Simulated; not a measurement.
Crystal: Mg3Sb2.

```
Sb Mg
1.0
     4.58200    0.00000    0.00000
    -2.29100    3.96813    0.00000
     0.00000    0.00000    7.24400
Sb Mg
2 3
Direct
  0.66667 0.33333 0.76500
  0.33333 0.66667 0.23500
  0.00000 0.00000 0.00000
  0.66667 0.33333 0.37000
  0.33333 0.66667 0.63000
```

Base run:

| Quantity | Value |
| --- | --- |
| Program | unnamed code |
| Functional | r2SCAN |
| Potentials or basis | built-in PAW |
| Cutoff | 500 eV |
| Density cutoff | 2000 eV |
| k mesh | 6 × 6 × 4 |
| Occupations | fixed |
| Spin | no spin polarisation |

Its results: band gap on the k mesh 0.63 eV, indirect (least direct gap 1.83 eV); largest force 0.338 eV/Å.

After a change of settings the same cell gave: band gap on the k mesh 1.30 eV, indirect (least direct gap 2.41 eV); largest force 0.382 eV/Å. Which change was it?
A. functional from r2SCAN to PBE0; cutoff from 500 eV to 420 eV; density cutoff from 2000 eV to 1680 eV; level from r2scan to pbe0
B. functional from r2SCAN to PBEsol; cutoff from 500 eV to 420 eV; density cutoff from 2000 eV to 1680 eV; level from r2scan to pbesol
C. k mesh from 6 × 6 × 4 to 7 × 7 × 4; occupations from fixed to fermi-dirac, width 0.05 eV; potential files from those of the base run to others of the same set
D. functional from r2SCAN to HSE06; cutoff from 500 eV to 420 eV; density cutoff from 2000 eV to 1680 eV; level from r2scan to hse06

A.

Caveats: spin-orbit coupling is left out, which moves the levels of the heavy elements; the PAW data sets come from PBE, with cores solved anew for the run's functional, which leaves a small shift of forces and pressure.

Not every run made on this cell is shown here.

Run times: 7 timed runs behind this (inputs of 5 atoms) needed 2.3 s to 2.5 min of wall time each (median 40 s), on 2 threads of AMD EPYC 7R13 (Zen 3) or Arm Neoverse V1, plus one NVIDIA H100 GPU for 3 of the runs. Of these: PBEsol band structure, 2.4 s on 2 threads; HSE06 band structure (2 runs), 44 s to 2.5 min each on one NVIDIA H100 GPU, with 2 threads. This isn't a like-for-like benchmark. The hosts were shared with other jobs. The program was a development build.
